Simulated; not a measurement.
# SnS: convergence with scf exx energy threshold

Crystal: SnS.

```
Sn S
1.0
     2.07400   -5.74000    0.00000
     2.07400    5.74000    0.00000
     0.00000    0.00000    4.17700
Sn S
2 2
Cartesian
  2.0740 4.3624 3.1327
  2.0740 -4.3624 1.0442
  2.0740 1.7335 3.1327
  2.0740 -1.7335 1.0442
```

Measurements of this composition are mostly on another form, of space group No. 62.

```yaml
Program: an electronic-structure code
Task: convergence study
Functional: PBE0
Potentials_or_basis: built-in PAW
Cutoff: "420 eV (not typed: the program's choice for these potentials)"
k_mesh: 4 × 4 × 4
Occupations: fermi-dirac, width 0.1 eV
Spin: no spin polarisation
```

These are the settings of the first run; the series varies scf exx energy threshold, with any setting tied to it.

Hardware: 2 threads of Intel(R) Xeon(R) Processor @ 2.50GHz (Skylake/Cascade Lake), with other jobs on the host.

```
scf exx energy threshold  energy less the tightest run, at zero smearing (meV/atom)  SCF cycles  CPU time (s)  peak memory (GiB)
                    0.01                                                       0.00          19           190                1.8
                   0.001                                                       0.00          19           190                1.8
                  0.0001                                                       0.00          19           190                1.8
                   1e-05                                                       0.00          19           170                1.8
                   1e-06                                                       0.00          19           190                1.8
                   1e-07                                                       0.00          19           200                1.8
```

Against the tightest run, the energy stays within 1 meV/atom from 0.01 on. The tightest run that finished is the yardstick and may itself not be fully converged.

Caveat, for the tightest run too: the cell was measured hot, at 905 K.
